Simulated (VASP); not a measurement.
# HfS₂: electron localisation function

HfS₂, P-3m1 (no. 164), 3 atoms in the cell. PBEsol, electron localisation function; PAW potentials Hf_pv, S (PBE set).

## Input

INCAR:
```
ALGO     = Normal         # electronic algorithm
EDIFF    = 1E-7           # SCF threshold, eV
ENCUT    = 750            # plane-wave cutoff, eV
GGA      = PS             # functional
ISMEAR   = 0              # smearing method
LASPH    = T              # aspherical terms in the spheres
LCHARG   = F              # write CHGCAR
LELF     = T              # ELF
LMAXMIX  = 4              # l up to which the mixer works
LREAL    = F              # projectors in reciprocal space
LWAVE    = F              # write WAVECAR
NBANDS   = 18             # bands
NELM     = 120            # most SCF steps
NPAR     = 1            
PREC     = Accurate       # precision mode
SIGMA    = 0.02           # smearing width, eV
```

KPOINTS:
```
Automatic mesh
0
Gamma
  12 12 7
  0 0 0
```

POSCAR:
```
HfS2
1.0
    3.6396641800      0.0000000000      0.0000000000
   -1.8198320900      3.1520416411      0.0000000000
    0.0000000000      0.0000000000      6.0555624700
Hf S
1 2
Direct
    0.0000000000      0.0000000000      0.0000000000
    0.3333333333      0.6666666667      0.2360479500
    0.6666666667      0.3333333333      0.7639520500
```

Commands:
```
cat potpaw_PBE.64/Hf_pv/POTCAR potpaw_PBE.64/S/POTCAR > POTCAR
mpirun -np 4 vasp_std > vasp.out
```

## Result

- Largest ELF outside the core and semicore shells: 0.918
- Largest ELF farther than 0.7 Å from a nucleus: 0.918

ELF midway between the nearest atoms of each pair of elements:

| Atoms | Distance (Å) | ELF |
|---|---|---|
| Hf-S | 2.541 | 0.451 |

ELF along the shortest bond, outside the cores:

| Distance from the first atom (Å) | ELF |
|---|---|
| 0.76 | 0.540 |
| 0.89 | 0.440 |
| 1.02 | 0.317 |
| 1.14 | 0.298 |
| 1.27 | 0.451 |
| 1.40 | 0.680 |
| 1.52 | 0.807 |
| 1.65 | 0.852 |
| 1.78 | 0.854 |

VASP 6.6.1 took 119 s on 4 cores (Intel Xeon Platinum 8488C (Sapphire Rapids)), a shared host.
